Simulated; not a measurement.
# HfC: bands on a fine mesh, and optics

Aim: levels on a fine mesh, and what follows from them: optical spectra of independent particles, band edges or the Fermi surface. Runs: cell and atoms relaxed (PAW); reference run (PAW and LAPW).

Program: an electronic-structure code. Level of theory: DFT PBEsol, frozen-core PAW and all-electron LAPW, scalar-relativistic unless said. These are calculated values, not measurements.

**What is known from experiment.**

Hafnium carbide has the rock-salt structure ($Fm\bar{3}m$), with carbon in the octahedral holes of a face-centred cubic hafnium lattice and strong Hf–C bonds of mixed covalent, ionic and metallic character. The phase tolerates many carbon vacancies and its properties shift with carbon content, so the compiled values below are not fine tests of a calculation on stoichiometric HfC.

Reference works give the cubic cell edge as $4.638$ Å [7] and $4.64$ Å [9]; a third prints $4.641$ under the unit kX [8], though the number fits ångströms. At room temperature, zero-point motion and thermal expansion together enlarge the cell by roughly 0.1–0.2% over a static lattice, which is more than these values differ among themselves. The compiled X-ray density is $12.67$ g/cm³ [12], and a handbook gives $12.7$ g/cm³ [11]. An older handbook figure of $12.2$ g/cm³ [10] is too low for the ideal crystal with this cell.

The stiffness of the Hf–C network shows in the elastic modulus, measured by nanoindentation on a hot-pressed polycrystal at room temperature as $428 \pm 32$ GPa [1]. Compiled moduli are $433$ GPa [3] and $464$ GPa [2], the latter for hard-coating material, with a Poisson ratio of $0.18$ [2]. The first lies within the measured uncertainty and the second just above it.

Compiled mean linear expansion coefficients are $6.59 \times 10^{-6}$ K⁻¹ over 0–1200 °C [13] and $6.6 \times 10^{-6}$ K⁻¹ over 20–1500 °C [14]. An older value of $5.60 \times 10^{-6}$ K⁻¹ over 20–1000 °C [9] is low beside later measurements.

For the enthalpy of formation from the elements, compilations give $-230.1$ kJ/mol [4], $-251.04$ kJ/mol at 298 K [6] and $-60.1$ kcal/mol at 298.15 K [5]. The last two nearly coincide once converted, but both may be too negative.

In X-ray photoemission from an oxygen-deficient hafnium oxide film annealed in vacuum, a C 1s component at $282$ eV is attributed to Hf–C bonds, supported by new Hf 4f doublets [15]. It belongs to a carbide surface layer, not to bulk HfC.

Sources

[1] "High-entropy high-hardness metal carbides discovered by entropy descriptors" (2018, arXiv:1811.07730)
[2] a printed reference work, on hard coating materials and their mechanical thermal properties
[3] a printed reference work, on properties of hard compounds for cemented carbide tools
[4] a printed reference work, on thermochemical data of elements and inorganic compounds
[5] a printed reference work, on standard thermochemical properties of inorganic compounds
[6] a printed reference work, on heats of formation of ceramic compounds
[7] a printed reference work, on crystal data of ultrahigh-temperature ceramics and nitrides
[8] a printed reference work, on carbide, nitride and boride phases in superalloys
[9] a printed reference work, on properties of boride, silicide and carbide ceramics
[10] a printed reference work, on composition and properties of non-oxide ceramics
[11] a printed reference work, on thermal and electrical properties of inorganic compounds
[12] a printed reference work, on densities of metal borides and carbides
[13] a printed reference work, on physical properties of refractory transition metal compounds
[14] a printed reference work, on ultra-high temperature boride and carbide ceramics properties
[15] "Hafnium carbide formation in oxygen deficient hafnium oxide thin films" (2016, arXiv:1606.08227)

The runs below aren't set against these values.

## 1. Starting point

It takes space group Fm-3m (No. 225, cubic). The conventional cell has a = 4.650 Å, b = 4.650 Å, c = 4.650 Å, α = 90.00°, β = 90.00°, γ = 90.00°. Hf (site symmetry m-3m) has 6 C at 2.33 Å as nearest neighbours. C (site symmetry m-3m) is surrounded by 6 Hf at 2.33 Å.

As a file:

```cif
data_structure
_symmetry_space_group_name_H-M 'Fm-3m'
_symmetry_Int_Tables_number 225
_cell_length_a 4.6500
_cell_length_b 4.6500
_cell_length_c 4.6500
_cell_angle_alpha 90.000
_cell_angle_beta 90.000
_cell_angle_gamma 90.000
_cell_volume 100.54
loop_
_atom_site_label
_atom_site_type_symbol
_atom_site_symmetry_multiplicity
_atom_site_Wyckoff_symbol
_atom_site_fract_x
_atom_site_fract_y
_atom_site_fract_z
_atom_site_occupancy
Hf1 Hf 4 b 0.50000 0.00000 0.00000 1
C1 C 4 a 0.00000 0.00000 0.00000 1
```

Cartesian axes are those of the input's lattice vectors. The structure goes back to a database entry.

## 2. Cell and atoms relaxed, PAW

Input file input.yaml:

```yaml
crystal:
  lattice:
    - [0.0, 2.325, 2.325]
    - [2.325, 0.0, 2.325]
    - [2.325, 2.325, 0.0]
  atoms:
    - { symbol: Hf, position: [0.5, 0.5, 0.5] }
    - { symbol: C, position: [0.0, 0.0, 0.0] }
kpoints:
  mp_grid: { grid: [14, 14, 14] }
scf:
  occupations: { method: fermi_dirac, width: 0.1 }
hamiltonian:
  xc: pbesol
  pseudopotentials: { kind: paw }
relax:
  f_tol: 0.002
  max_steps: 80
  cell: {}
output:
  forces: true
  stress: true
  write_density: true
  write_potential: true
  elf: true
  volumetric_format: npy
```

Launch:

```sh
dft run input.yaml --threads 1 --pin off --max-ram 3072MiB --backend cpu --events-out ev --progress --plain --runs-dir out
```

The program printed:

```text
Engine: dft
Pseudopotentials: kind: paw
Pseudopotential: Hf, paw, valence charge 26, recommended cutoff 420 eV (normal), Hf.paw
Pseudopotential: C, paw, valence charge 4, recommended cutoff 420 eV (normal), C.paw
Functional definition: PBEsol
  exchange = pbesol_x
  correlation = pbesol_c
Crystal: 2 atoms, lattice volume = 25.136 Å³
Basis set: ecut = 420 eV, 531 PW (Γ), exchange–correlation on 48×48×48 points (8 copies of the dense FFT grid, shifted against one another)
Bands: 19, of which v1, the nominal top of the filled ones, is band 15 counted from 1 (14 counted from 0)
Symmetry: 48 space group operations
Space group: Fm-3m (ITA 225), of the structure as read, at distance tolerance 2.9e-5 Å
k-points: 104 of 2744
Non-local potential: Hf, projectors of the file, l = 0: 3, l = 1: 2, l = 2: 2, l = 3: 3
Non-local potential: C, projectors of the file, l = 0: 2, l = 1: 2, l = 2: 1
PAW form: soft (Blöchl's): semilocal exchange-correlation on the pseudo side does not see the compensation charge
PAW frozen core: Hf, regenerated for the run's functional, and the local potential with it (the file was generated under x = pbe(κ = 0.804, μ = 0.2195149727645171), c = pbe(β = 0.06672455060314922))
PAW frozen core: C, regenerated for the run's functional, and the local potential with it (the file was generated under x = pbe(κ = 0.804, μ = 0.2195149727645171), c = pbe(β = 0.06672455060314922))
PAW one-centre angular grid: Hf, 590 points (default); XC on 64 Gauss nodes
PAW one-centre angular grid: C, 110 points (default); XC on 64 Gauss nodes
Initial density: superposition of atomic densities (neutral atoms: chi_scale 0, normalization atom), corrected by the library's trained network
Initial wavefunctions: pseudopotential atomic-orbital guess
Functional: x = pbesol(κ = 0.804, μ = 0.12345679012345678), c = pbesol(β = 0.046)
SCF iter   1: F=—  HF=-15846.703361 eV  |F-HF|=—  |Δ(HF+E_count)|=         —  Δρ=9.33e-3  dr2=2.76e-2  ethr=1.77e-3  ⟨swp⟩=4.8  Hψ=8060  notcnv=0
preconditioner: auto → Kerker (q_TF=auto, 2.810 Å⁻¹)  [metal: Δε(μ)=0.024 eV  Ē_g=18.091 eV  σ=0.100 eV  W_gap=0.06  n_scr=14 (ndim 8)  ℏωp=39.2 eV  f_vac=0.000  D(μ)=0.31/eV (n_scr^D=0)]
SCF iter   2: F=—  HF=-15846.696932 eV  |F-HF|=—  |Δ(HF+E_count)|=   6.43e-3  Δρ=2.95e-3  dr2=2.57e-3  ethr=9.22e-5  ⟨swp⟩=1.1  Hψ=2852  notcnv=0
SCF iter   3: F=—  HF=-15846.696365 eV  |F-HF|=—  |Δ(HF+E_count)|=   5.68e-4  Δρ=6.46e-4  dr2=4.22e-5  ethr=8.56e-6  ⟨swp⟩=2.1  Hψ=3113  notcnv=0
SCF iter   4: F=—  HF=-15846.696346 eV  |F-HF|=—  |Δ(HF+E_count)|=   1.82e-5  Δρ=4.54e-4  dr2=2.63e-5  ethr=1.41e-7  ⟨swp⟩=2.3  Hψ=3738  notcnv=0
SCF iter   5: F=—  HF=-15846.696349 eV  |F-HF|=—  |Δ(HF+E_count)|=   2.13e-6  Δρ=1.39e-4  dr2=3.49e-6  ethr=8.78e-8  ⟨swp⟩=1.1  Hψ=2029  notcnv=0
SCF iter   6: F=—  HF=-15846.696348 eV  |F-HF|=—  |Δ(HF+E_count)|=   9.60e-7  Δρ=2.59e-5  dr2=9.33e-8  ethr=3.33e-10  ⟨swp⟩=7.7  Hψ=15663  notcnv=0
SCF iter   7: F=-15846.696348 eV  HF=-15846.696348 eV  |F-HF|=2.48e-8  |Δ(HF+E_count)|=   1.70e-8  Δρ=9.30e-6  dr2=1.66e-8  ethr=3.11e-10  ⟨swp⟩=7.5  Hψ=11921  notcnv=0
SCF 1 converged in 7 iterations: F = -15846.696348 eV  dr2 = 1.66e-8
  Residual-converged pass: ⟨swp⟩=1.1  Hψ=2418  notcnv=0  max |occ|·‖R‖ = 7.1e-9 eV (tolerance 1.0e-8 eV)  dr2=1.66e-8  dr2_onsite=1.68e-8  max |Δocc| = 9.9e-12
relax step   1: F+E_penalty+E_count = -15846.69634761 eV  Δ(F+E_penalty+E_count) = +0.000e0 eV  max|allowed force component| = 5.160e-29 eV/Å  Δτ_max = 0.0000 Å  P = -6.548 GPa  Ω = 25.136 Å³  (7 SCF iters, dr2 threshold 1.00e-7 eV, accepted)
Crystal: 2 atoms, lattice volume = 23.935 Å³
Basis set: ecut = 420 eV, 459 PW (Γ), exchange–correlation on 48×48×48 points (8 copies of the dense FFT grid, shifted against one another)
Initial density: handed on by an earlier stage of this run
Initial wavefunctions: those handed on with the density
iter 1 solved again at ethr=4.63e-5 eV; its pass at ethr=3.10e-3 eV (dr2=1.39e-2 eV) is discarded
SCF iter   1: F=—  HF=-15846.707144 eV  |F-HF|=—  |Δ(HF+E_count)|=         —  Δρ=7.01e-3  dr2=1.40e-2  ethr=4.63e-5  ⟨swp⟩=1.0  Hψ=11217  notcnv=0
preconditioner: auto → Kerker (q_TF=auto, 2.833 Å⁻¹)  [metal: Δε(μ)=0.032 eV  Ē_g=18.202 eV  σ=0.100 eV  W_gap=0.08  n_scr=14 (ndim 8)  ℏωp=40.2 eV  f_vac=0.000  D(μ)=0.29/eV (n_scr^D=0)]
SCF iter   2: F=—  HF=-15846.704107 eV  |F-HF|=—  |Δ(HF+E_count)|=   3.04e-3  Δρ=2.16e-3  dr2=1.28e-3  ethr=4.63e-5  ⟨swp⟩=2.0  Hψ=2496  notcnv=0
SCF iter   3: F=—  HF=-15846.703876 eV  |F-HF|=—  |Δ(HF+E_count)|=   2.31e-4  Δρ=6.54e-4  dr2=8.38e-5  ethr=4.27e-6  ⟨swp⟩=2.0  Hψ=3117  notcnv=0
SCF iter   4: F=—  HF=-15846.703839 eV  |F-HF|=—  |Δ(HF+E_count)|=   3.72e-5  Δρ=5.06e-4  dr2=6.48e-5  ethr=2.79e-7  ⟨swp⟩=2.1  Hψ=3519  notcnv=0
SCF iter   5: F=—  HF=-15846.703824 eV  |F-HF|=—  |Δ(HF+E_count)|=   1.46e-5  Δρ=8.78e-5  dr2=2.05e-6  ethr=2.16e-7  ⟨swp⟩=2.0  Hψ=3469  notcnv=0
SCF iter   6: F=—  HF=-15846.703826 eV  |F-HF|=—  |Δ(HF+E_count)|=   1.77e-6  Δρ=4.15e-5  dr2=3.94e-7  ethr=6.83e-9  ⟨swp⟩=2.1  Hψ=3567  notcnv=0
SCF iter   7: F=-15846.703826 eV  HF=-15846.703826 eV  |F-HF|=1.82e-8  |Δ(HF+E_count)|=   1.43e-7  Δρ=6.44e-6  dr2=6.63e-9  ethr=6.67e-10  ⟨swp⟩=9.8  Hψ=15623  notcnv=0
SCF 2 converged in 7 iterations: F = -15846.703826 eV  dr2 = 6.63e-9
  Residual-converged pass: ⟨swp⟩=1.0  Hψ=2392  notcnv=0  max |occ|·‖R‖ = 7.1e-9 eV (tolerance 1.0e-8 eV)  dr2=6.63e-9  dr2_onsite=2.92e-8  max |Δocc| = 6.6e-11
relax step   2: F+E_penalty+E_count = -15846.70382590 eV  Δ(F+E_penalty+E_count) = -7.478e-3 eV  max|allowed force component| = 3.744e-29 eV/Å  Δτ_max = 0.0000 Å  P = +5.528 GPa  Ω = 23.935 Å³  energy of the carried Pulay correction = +1.843e-3 eV  (7 SCF iters, dr2 threshold 2.00e-7 eV, accepted)
Crystal: 2 atoms, lattice volume = 24.470 Å³
iter 1 solved again at ethr=1.06e-5 eV; its pass at ethr=3.10e-3 eV (dr2=3.18e-3 eV) is discarded
SCF iter   1: F=—  HF=-15846.712434 eV  |F-HF|=—  |Δ(HF+E_count)|=         —  Δρ=3.26e-3  dr2=3.15e-3  ethr=1.06e-5  ⟨swp⟩=1.9  Hψ=11201  notcnv=0
preconditioner: auto → Kerker (q_TF=auto, 2.823 Å⁻¹)  [metal: Δε(μ)=0.020 eV  Ē_g=18.193 eV  σ=0.100 eV  W_gap=0.05  n_scr=14 (ndim 8)  ℏωp=39.7 eV  f_vac=0.000  D(μ)=0.30/eV (n_scr^D=0)]
SCF iter   2: F=—  HF=-15846.711751 eV  |F-HF|=—  |Δ(HF+E_count)|=   6.83e-4  Δρ=1.00e-3  dr2=2.86e-4  ethr=1.05e-5  ⟨swp⟩=2.0  Hψ=2474  notcnv=0
SCF iter   3: F=—  HF=-15846.711702 eV  |F-HF|=—  |Δ(HF+E_count)|=   4.83e-5  Δρ=2.86e-4  dr2=1.78e-5  ethr=9.54e-7  ⟨swp⟩=2.0  Hψ=3132  notcnv=0
SCF iter   4: F=—  HF=-15846.711703 eV  |F-HF|=—  |Δ(HF+E_count)|=   7.05e-7  Δρ=2.26e-4  dr2=1.35e-5  ethr=5.94e-8  ⟨swp⟩=2.0  Hψ=3326  notcnv=0
SCF iter   5: F=—  HF=-15846.711700 eV  |F-HF|=—  |Δ(HF+E_count)|=   3.17e-6  Δρ=5.81e-5  dr2=8.65e-7  ethr=4.49e-8  ⟨swp⟩=3.0  Hψ=3447  notcnv=0
SCF iter   6: F=—  HF=-15846.711700 eV  |F-HF|=—  |Δ(HF+E_count)|=   2.04e-8  Δρ=2.43e-5  dr2=1.28e-7  ethr=6.67e-10  ⟨swp⟩=9.4  Hψ=14519  notcnv=0
SCF iter   7: F=-15846.711700 eV  HF=-15846.711700 eV  |F-HF|=1.08e-9  |Δ(HF+E_count)|=   4.46e-8  Δρ=4.46e-6  dr2=4.15e-9  ethr=4.28e-10  ⟨swp⟩=8.7  Hψ=13142  notcnv=0
SCF 3 converged in 7 iterations: F = -15846.711700 eV  dr2 = 4.15e-9
relax step   3: F+E_penalty+E_count = -15846.71169968 eV  Δ(F+E_penalty+E_count) = -7.874e-3 eV  max|allowed force component| = 4.280e-29 eV/Å  Δτ_max = 0.0000 Å  P = -0.213 GPa  Ω = 24.470 Å³  energy of the carried Pulay correction = +1.011e-3 eV  (7 SCF iters, dr2 threshold 2.00e-7 eV, accepted)
Crystal: 2 atoms, lattice volume = 24.449 Å³
iter 1 solved again at ethr=1.61e-8 eV; its pass at ethr=3.10e-3 eV (dr2=4.84e-6 eV) is discarded
SCF iter   1: F=—  HF=-15846.711748 eV  |F-HF|=—  |Δ(HF+E_count)|=         —  Δρ=1.22e-4  dr2=4.36e-6  ethr=1.61e-8  ⟨swp⟩=2.0  Hψ=10302  notcnv=0
preconditioner: auto → Kerker (q_TF=auto, 2.823 Å⁻¹)  [metal: Δε(μ)=0.033 eV  Ē_g=18.177 eV  σ=0.100 eV  W_gap=0.08  n_scr=14 (ndim 8)  ℏωp=39.7 eV  f_vac=0.000  D(μ)=0.30/eV (n_scr^D=0)]
SCF iter   2: F=—  HF=-15846.711746 eV  |F-HF|=—  |Δ(HF+E_count)|=   2.57e-6  Δρ=3.70e-5  dr2=3.83e-7  ethr=1.45e-8  ⟨swp⟩=2.0  Hψ=2487  notcnv=0
SCF iter   3: F=-15846.711746 eV  HF=-15846.711746 eV  |F-HF|=1.39e-8  |Δ(HF+E_count)|=   6.14e-8  Δρ=1.01e-5  dr2=2.22e-8  ethr=3.79e-10  ⟨swp⟩=9.3  Hψ=14126  notcnv=0
SCF 4 converged in 3 iterations: F = -15846.711746 eV  dr2 = 2.22e-8
relax step   4: F+E_penalty+E_count = -15846.71174580 eV  Δ(F+E_penalty+E_count) = -4.611e-5 eV  max|allowed force component| = 4.273e-29 eV/Å  Δτ_max = 0.0000 Å  P = -0.001 GPa  Ω = 24.449 Å³  energy of the carried Pulay correction = +1.043e-3 eV  (3 SCF iters, dr2 threshold 1.14e-7 eV, accepted)
Initial wavefunctions: pseudopotential atomic-orbital guess (no wavefunctions were taken with the density)
iter 1 solved again at ethr=1.60e-9 eV; its pass at ethr=3.10e-3 eV (dr2=4.79e-7 eV) is discarded
SCF iter   1: F=—  HF=-15846.710780 eV  |F-HF|=—  |Δ(HF+E_count)|=         —  Δρ=9.32e-5  dr2=3.70e-7  ethr=1.60e-9  ⟨swp⟩=4.4  Hψ=15790  notcnv=0
preconditioner: auto → Kerker (q_TF=auto, 2.823 Å⁻¹)  [metal: Δε(μ)=0.032 eV  Ē_g=18.177 eV  σ=0.100 eV  W_gap=0.08  n_scr=14 (ndim 8)  ℏωp=39.7 eV  f_vac=0.000  D(μ)=0.30/eV (n_scr^D=0)]
SCF iter   2: F=—  HF=-15846.710778 eV  |F-HF|=—  |Δ(HF+E_count)|=   1.54e-6  Δρ=5.21e-5  dr2=1.26e-7  ethr=1.23e-9  ⟨swp⟩=2.4  Hψ=3614  notcnv=0
SCF iter   3: F=—  HF=-15846.710778 eV  |F-HF|=—  |Δ(HF+E_count)|=   5.13e-8  Δρ=3.11e-5  dr2=3.72e-8  ethr=4.21e-10  ⟨swp⟩=3.0  Hψ=4215  notcnv=0
SCF iter   4: F=—  HF=-15846.710778 eV  |F-HF|=—  |Δ(HF+E_count)|=   3.86e-8  Δρ=8.65e-6  dr2=3.29e-9  ethr=1.24e-10  ⟨swp⟩=2.2  Hψ=3121  notcnv=0
SCF iter   5: F=—  HF=-15846.710778 eV  |F-HF|=—  |Δ(HF+E_count)|=   2.94e-9  Δρ=1.30e-6  dr2=1.49e-10  ethr=1.10e-11  ⟨swp⟩=2.0  Hψ=2550  notcnv=0
SCF iter   6: F=-15846.710778 eV  HF=-15846.710778 eV  |F-HF|=5.46e-12  |Δ(HF+E_count)|=  3.46e-11  Δρ=1.87e-7  dr2=7.32e-12  ethr=1.00e-12  ⟨swp⟩=5.0  Hψ=11146  notcnv=0
SCF 5 converged in 6 iterations: F = -15846.710778 eV  dr2 = 7.32e-12
relax step   5: F+E_penalty+E_count = -15846.71077813 eV  Δ(F+E_penalty+E_count) = +9.677e-4 eV  max|allowed force component| = 1.939e-29 eV/Å  Δτ_max = 0.0000 Å  P = -0.039 GPa  Ω = 24.449 Å³  stress off target by 3.86e-2 GPa  SCF on the basis re-selected at this cell (its energy is not comparable with the rows above)  (6 SCF iters)
basis re-selected at this cell: Δ(F+E_penalty+E_count) = +9.677e-4 eV, ΔP = -0.038 GPa vs the last step (what re-selecting the basis moved, of the pressure what is left beyond the Pulay correction that the steps carried, after the strain that the cell walked since its last selection, with what the two solves' SCF thresholds leave and, on support functions, any second-order correction that the steps lacked; it is no measure of the basis error at this ecutwfc). This SCF's stress stands 3.86e-2 GPa from its target on what of the cell is left free (relax.cell.stress_tol is 5.00e-2 GPa) and its largest allowed force component is 1.94e-29 eV/Å (relax.f_tol is 2.00e-3 eV/Å): within both
SCF converged after 6 iterations
Free energy (F): -15846.710778 eV
Harris-Foulkes:  -15846.710778 eV  (|F-HF|=5.46e-12)
Internal energy: -15846.701032 eV  (E = F + TS)
E sigma→0 (E₀):  -15846.705905 eV
Entropy (-TS):   -0.009746 eV (-4.873 meV/atom)
Fermi energy:    20.576165 eV
--- Per-component energies (eV) ---
  E_band       = 128.629446
  E_kinetic    = 513.091662
  E_local      = -4918.041100  (includes V_loc(G=0)·N_el)
  E_nonlocal   = -1211.015366
  E_hartree    = 2329.861699
  E_xc         = -346.801508
  E_vxc        = -327.216581  (∫ρ·V_xc dr)
  E_paw        = -6902.799921  (= ΣΔE_a)
  E_vpaw       = 1412.087604  (= ΣTr[D̂ρ^β])
  E_aug_tail   = 0.000005  (compensation charges beyond the density's cutoff)
  E_ewald      = -5312.268695
  E_core_change = 1.272192  (= ΣΔE_core)
  E_smearing   = -0.009746  (= −TS)
  E_closure    = 0.000000  (closes the sum)
  Σ components = -15846.710778   (vs F -15846.710778, Δ=0.00e0)
--- Forces (eV/Å), atoms counted from 1 ---
  atom   1  Hf     0.00000000    -0.00000000    -0.00000000
  atom   2  C     -0.00000000     0.00000000     0.00000000
  max |Σ_I F_I| component: 3.79e-29 eV/Å
--- Stress (GPa, compression-positive) ---
       -0.038594      -0.000000      -0.000000
       -0.000000      -0.038594      -0.000000
       -0.000000      -0.000000      -0.038594
  P = ⅓ Tr σ = -0.0386 GPa (-0.386 kbar)
--- Band table (eV; the first three rows and the last of 104) ---
  k-point 0: bands = ["-40.3710", "-8.8237", "-8.8237", "-8.8237", "8.1384", "9.6610", "9.6665", "9.6665", "9.6665", "9.7587", "9.7587", "9.7587", "21.6767", "21.6767", "21.6767", "21.9041", "21.9041", "21.9041", "23.9985"]
  k-point 1: bands = ["-40.3687", "-8.8641", "-8.8275", "-8.8275", "8.2703", "9.6631", "9.6689", "9.6699", "9.6699", "9.7556", "9.7556", "9.7588", "20.7095", "20.9964", "20.9964", "22.1933", "22.1933", "22.5547", "24.6633"]
  k-point 2: bands = ["-40.3623", "-8.9755", "-8.8381", "-8.8381", "8.6453", "9.6686", "9.6793", "9.6793", "9.6822", "9.7470", "9.7470", "9.7592", "19.4568", "20.0353", "20.0353", "22.6208", "22.6208", "23.0245", "25.9971"]
  k-point 103: bands = ["-40.3087", "-9.3337", "-9.2436", "-9.0971", "9.6366", "9.6944", "9.7009", "9.7011", "9.7262", "9.7297", "9.7297", "10.9223", "17.6511", "17.8151", "17.8601", "23.5723", "25.0395", "27.5040", "27.7854"]
--- Relaxed structure (4 steps of the walk, 4 accepted, 1 SCFs on fresh bases) ---
  F+E_penalty+E_count = -15846.71077813 eV   max|allowed force component| = 1.939e-29 eV/Å   (the final SCF, on the basis selected at the relaxed cell)
  cell:  # Å, volume = 24.4494 Å³
    - [4.846574583250384e-35, 2.3036295406588922, 2.3036295406588922]
    - [2.3036295406588922, -8.701940051219351e-34, 2.3036295406588922]
    - [2.3036295406588922, 2.3036295406588922, -1.934748587725062e-33]
  atoms:
    - { symbol: Hf, position: [0.5, 0.5, 0.5] }
    - { symbol: C, position: [5.608666952762775e-36, -4.3143591944380195e-36, -1.4668821261041949e-35] }
```

Wall time 20 s (1 thread of Arm Neoverse V1, shared host); peak memory 0.35 GiB.

The steps of the relaxation:

```csv
step,energy from step 1 (eV/cell),largest force component (eV/Å),pressure (GPa),volume (Å³)
1,0.0000,0.0000,-6.55,25.14
2,-0.0075,0.0000,5.53,23.93
3,-0.0154,0.0000,-0.21,24.47
4,-0.0154,0.0000,0.00,24.45
5,-0.0144,0.0000,-0.04,24.45
```

Step 1 is the start. Step 5 repeats the geometry before on a plane-wave basis chosen anew for that cell, so the energy can jump there without any move; the table keeps such jumps.

| input's cell | before | after | change |
| --- | --- | --- | --- |
| a (Å) | 3.288 | 3.258 | -0.9 % |
| b (Å) | 3.288 | 3.258 | -0.9 % |
| c (Å) | 3.288 | 3.258 | -0.9 % |
| volume (Å³/atom) | 12.57 | 12.22 | -2.7 % |

[end of part 1 of 2]
